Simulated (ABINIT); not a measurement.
The system is TiCo3.

```
Co Ti
1.0
     3.57100    0.00000    0.00000
     0.00000    3.57100    0.00000
     0.00000    0.00000    3.57100
Co Ti
3 1
Cartesian
  1.7855 1.7855 0.0000
  1.7855 0.0000 1.7855
  0.0000 1.7855 1.7855
  0.0000 0.0000 0.0000
```

Base run:

| Property | Result |
| --- | --- |
| Program | ABINIT 10.8.3 (patched build) |
| Functional | PBE |
| Potentials or basis | SPMS NC PBE v1.0 |
| Cutoff | 816 eV |
| k mesh | 5 × 5 × 5 |
| Occupations | fermi-dirac, width 0.05 eV |
| Spin | collinear spin, ferromagnetic start |
| Starting moments | [2.0, 2.0, 2.0, 1.0] μB |

Its results: band gap on the k mesh none (metal or under the smearing width); pressure 5.1 GPa; net moment 2.34 μB per cell; site moments Co +1.01; Ti -0.37 μB.

After a change of settings the same cell gave: band gap on the k mesh none (metal or under the smearing width); pressure 6.3 GPa; net moment 2.42 μB per cell; site moments Co +1.06; Ti -0.40 μB. Which change was it?
A. potentials or basis from SPMS NC PBE v1.0 to SG15 NC PBE v1.2
B. potentials or basis from SPMS NC PBE v1.0 to PseudoDojo NC SR PBE v0.4 stringent; cutoff from 816 eV to 1415 eV
C. potentials or basis from SPMS NC PBE v1.0 to PseudoDojo NC SR PBE v0.5 stringent; cutoff from 816 eV to 1415 eV

A.

Caveats: small starting moments can end in a higher magnetic state in this program.

Time and hardware: 6 timed runs behind this (PBE single point; inputs of 4 atoms) took 1.8 to 5.1 min of wall time each (median 4.3 min), on one thread of Arm Neoverse V1. Launch command: `abinit run.abi > log 2>&1`. The hosts were shared with other jobs.
